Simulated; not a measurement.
# HgTe: how the settings move a single-point run

Question: which choices in the input matter for HgTe?

Program: an electronic-structure code. Level of theory: reference: DFT, PBEsol, PAW with the program's default frozen-core files, fully relativistic files with spin-orbit coupling; levels and slopes on a fine mesh. These are calculated values, not measurements.

## (1) The structure to begin with

Symmetry: F-43m, No. 216, cubic system. The conventional cell has a = 6.510 Å, b = 6.510 Å, c = 6.510 Å, α = 90.00°, β = 90.00°, γ = 90.00°. Around Hg (site symmetry -43m) lie 4 Te at 2.82 Å. Te (site symmetry -43m) is surrounded by 4 Hg at 2.82 Å.

Coordinates:

```xyz
2
Lattice="0.0000 3.2549 3.2549 3.2549 0.0000 3.2549 3.2549 3.2549 0.0000" Properties=species:S:1:pos:R:3 pbc="T T T"
Hg    0.0000    0.0000    0.0000
Te    4.8824    4.8824    4.8824
```

## (2) Reference

File input.yaml:

```yaml
crystal:
  lattice:
    - [0.0, 3.25491477437, 3.25491477437]
    - [3.25491477437, 0.0, 3.25491477437]
    - [3.25491477437, 3.25491477437, 0.0]
  atoms:
    - { symbol: Hg, position: [0.0, 0.0, 0.0] }
    - { symbol: Te, position: [0.75, 0.75, 0.75] }
kpoints:
  mp_grid: { grid: [10, 10, 10] }
scf:
  occupations: { method: fermi_dirac, width: 0.1 }
hamiltonian:
  xc: pbesol
  pseudopotentials: { kind: paw_fr }
magnetization:
  noncollinear: true
  spin_orbit: true
output:
  forces: true
  stress: true
  eigenvalues: true
  eigenstates:
    nscf_kmesh: { grid: [12, 12, 12] }
    de_dk: true
    e_range: [-14, 14]
checkpoint:
  write: ck
  write_wavefunctions: false
```

Run with:

```bash
$ dft run input.yaml --threads 1 --pin off --max-ram 3072MiB --backend cpu --events-out ev --progress --plain --runs-dir out
```

## (3) Changed: n_extra_bands 16

Changes to input.yaml since step 2:

```diff
@@ -12,2 +12,3 @@
   occupations: { method: fermi_dirac, width: 0.1 }
+  n_extra_bands: 16
 hamiltonian:
```

## (4) Changing settings: ecutwfc 33.1 Ry

Changes to input.yaml since step 2:

```diff
@@ -29 +29,3 @@
   write_wavefunctions: false
+basis:
+  ecutwfc: "33.1 Ry"
```

**Question.** What will these runs give? Wanted: for each run, ending; energy change; pressure; gap; force.

As calculated:

```csv
run,ending,energy change,pressure (GPa),gap (eV),force (eV/Å),cycles,time
reference,converged,0,-0.4,0.00,0.00,-,90 s
1: n_extra_bands 16,converged,0.0 meV/atom,-0.4,0.00,0.00,9,1.8 min
2: ecutwfc 33.1 Ry,converged,-0.7 meV/atom,-0.4,0.00,0.00,9,92 s
```

Residual by cycle in the longest SCF loop of each run; runs are numbered as in the table. The quantity is the density residual dr2, in eV.

```csv
cycle,reference,run 1,run 2
1,0.398,0.395,0.399
2,0.0612,0.0607,0.061
3,0.00882,0.00961,0.00891
4,2.0e-4,1.1e-4,2.0e-4
5,7.4e-6,4.8e-6,7.8e-6
6,4.2e-7,1.7e-7,4.1e-7
7,2.1e-8,1.3e-8,1.6e-8
8,2.3e-10,1.6e-10,2.2e-10
9,2.5e-12,3.2e-12,2.7e-12
```

**Reading.** Of the converged runs whose energies compare with the reference's, «ecutwfc 33.1 Ry» moves the energy most (-0.7 meV/atom) and «n_extra_bands 16» least (0.0 meV/atom). Semilocal functionals close small gaps, so the missing gap need not be the real solid's.

**Sources of the measured values.**

All values refer to zinc-blende HgTe, a semimetal with inverted band order.

Terahertz cyclotron resonance, measured in transmission at 40 K on epitaxial films between $\mathrm{Cd_{0.6}Hg_{0.4}Te}$ layers, gives masses of surface states, not of bulk band edges. For the bottom surface they are $0.043\,m_0$ in a partially relaxed 200 nm (013) film, $0.038\,m_0$ in a fully strained 80 nm (013) film and $0.030\,m_0$ in a fully strained 80 nm (001) film [1]. The top surface of the 200 nm film gives $0.031\,m_0$ [1]. Because the mass of a linearly dispersing state grows with the Fermi energy, differing carrier densities may explain part of this spread.

Magnetotransport and capacitance at 0.2 K on a 200 nm (013) film, strained to about 60% of full matching with CdTe, lead to an indirect bulk gap of about 3 meV, a rough estimate scaled from the gap of fully strained films [5]. This gap is a product of strain; unstrained cubic HgTe has none, since the $\Gamma_8$ states are degenerate at the zone centre.

Angle-resolved photoemission on a strained (001) film on CdTe places the conduction-band bottom about 50 meV below the Fermi level at room temperature, whereas at 40 K the band is not seen below that level [4]. The energy is therefore a band position relative to a temperature-dependent Fermi level, not a gap. The Hg $5d_{5/2}$ level has a total width of about 1 eV, which the source, supported by theory, takes as evidence of marked $p$–$d$ hybridization [4].

For the band edges at $\Gamma$, experimental values quoted from earlier work are $E(\Gamma_6)-E(\Gamma_8)=-0.29$ and $-0.30$ eV, and a spin-orbit splitting $E(\Gamma_8)-E(\Gamma_7)=0.91$ eV [2], [3]. This splitting is smaller than the value of roughly 1.1 eV that is common in band models. Warming raises $\Gamma_6$ relative to $\Gamma_8$, so the inversion weakens with temperature and a static calculation is best compared with low-temperature data.

Raman spectroscopy, also quoted from earlier work, puts the zone-centre transverse optical mode at $116\ \mathrm{cm^{-1}}$ [2], [3]. The quoted experimental elastic constants are $C_{11}=59.7$, $C_{12}=41.5$ and $C_{44}=22.6$ GPa [2], [3]; the first two lie above the commonly tabulated room-temperature values of roughly 54 and 37 GPa.

Thermopower measurements at 290 K on an n-type sintered polycrystal with $3.5\times10^{17}$ carriers per $\mathrm{cm^3}$ give $-136\ \mathrm{\mu V/K}$, against $-91\ \mathrm{\mu V/K}$ quoted for a p-type sample [2], [3]. Before annealing, the sintered disk had a density of $7.98\pm0.17\ \mathrm{g/cm^3}$, slightly below the fully dense value [2], [3]; it is not a precise test of the cell volume.

Sources

[1] "Cyclotron resonance induced photogalvanic effect in surface states of 200 nm thick strained HgTe films" (2019, arXiv:1902.02972)
[2] "Semi-metals as potential thermoelectric materials: case of HgTe" (2018, arXiv:1801.04324)
[3] "Semi-metals as potential thermoelectric materials" (2018, doi:10.1038/s41598-018-28043-3)
[4] "Topological band inversion in HgTe(001): surface and bulk signatures from photoemission" (2022, arXiv:2212.05425)
[5] "Topological surface states in thick partially relaxed HgTe film" (2018, arXiv:1811.03385)

Cost: 3 timed runs behind this (inputs of 2 atoms) needed 90 s to 1.8 min of wall time each, on one thread of Arm Neoverse V1. For example: PBEsol band structure with spin-orbit coupling, 90 s. The hosts were shared, and the program was a development build.
